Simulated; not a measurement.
Density of states of HfS3 (P2_1/m, a = 5.143 Å, b = 3.609 Å, c = 9.226 Å, α = 90.00°, β = 97.45°, γ = 90.00°), in states per eV and primitive cell, averaged over bins of 0.4 eV. Method: DFT r2SCAN, scalar-relativistic, plane waves, PAW.

Cutoff 500 eV; k points 6×8×4 on the computed 8-atom cell (Γ-centred); Gaussian smearing, width 0.02 eV; no spin polarisation.

The cell is relaxed at this level. The states (both spins) are summed by tetrahedra on a 9×12×6 mesh at the self-consistent density. Energies are bin centres; the table starts no lower than −8 eV and ends at 6 eV, or lower where the solved bands end.

The gap is 1.48 eV at this level, with the zero inside it.

```tsv
E − E_F (eV)	total	S 3p	Hf 5d	S 3s	Hf 6s
-6.45	1.42	1.12	0.13	0.07	0.07
-6.05	5.78	4.43	0.45	0.23	0.55
-5.65	4.14	3.20	0.31	0.31	0.24
-5.25	4.34	3.39	0.47	0.29	0.10
-4.85	8.32	6.60	1.02	0.38	0.13
-4.45	8.07	6.16	1.30	0.35	0.08
-4.05	4.05	3.17	0.51	0.26	0.01
-3.65	5.44	4.19	1.01	0.14	0.02
-3.25	4.50	3.64	0.69	0.08	0.02
-2.85	4.39	3.64	0.60	0.04	0.02
-2.45	6.84	5.55	1.06	0.06	0.05
-2.05	6.12	4.98	0.93	0.05	0.06
-1.65	8.17	6.52	1.39	0.09	0.05
-1.25	6.17	5.01	0.98	0.06	0.02
-0.85	2.25	1.88	0.33	0.01	0.01
-0.45	0.00	0.00	0.00	0.00	0.00
-0.05	0.00	0.00	0.00	0.00	0.00
0.35	0.00	0.00	0.00	0.00	0.00
0.75	0.13	0.01	0.10	0.00	0.01
1.15	1.24	0.51	0.58	0.04	0.05
1.55	3.20	1.59	1.27	0.13	0.04
1.95	2.66	1.28	1.13	0.08	0.02
2.35	2.34	0.94	1.18	0.06	0.02
2.75	3.91	1.07	2.29	0.16	0.10
3.15	6.81	1.63	4.14	0.34	0.15
3.55	7.80	1.83	5.02	0.27	0.16
3.95	8.06	2.23	4.70	0.39	0.13
4.35	4.59	1.35	2.45	0.20	0.08
4.75	9.13	2.73	4.52	0.32	0.38
5.15	4.97	1.63	2.16	0.22	0.22
5.55	4.47	1.55	1.62	0.28	0.20
```

The columns after the total are the main Löwdin projections on the occupied valence shells of the potentials; 2 others are left out. The rest of the total lies in those, in shells that are empty in the free atom, which aren't projected, and between the atoms.

Spin-orbit coupling is left out, which matters for the bands of heavy elements. The cell holds layers, and where no dispersion correction was added their binding is poorly described.

Whether HfS3 exists in this form wasn't checked.

Timing: 3 timed runs behind this (inputs of 2 to 32 atoms) took 41 s to 2.8 min of wall time each, on 1 to 10 threads of Arm Neoverse V2 or Intel Xeon Platinum 8259CL (Skylake/Cascade Lake), where recorded. Of these: r2SCAN single point, 2.8 min on 2 threads. Launch command of the longest: `dft run input.yaml --threads 2 --pin off --max-ram 5120MiB --backend cpu --events-out ev --progress --plain --runs-dir out`. Some hosts were shared, so the times are rough. The program was a development build.
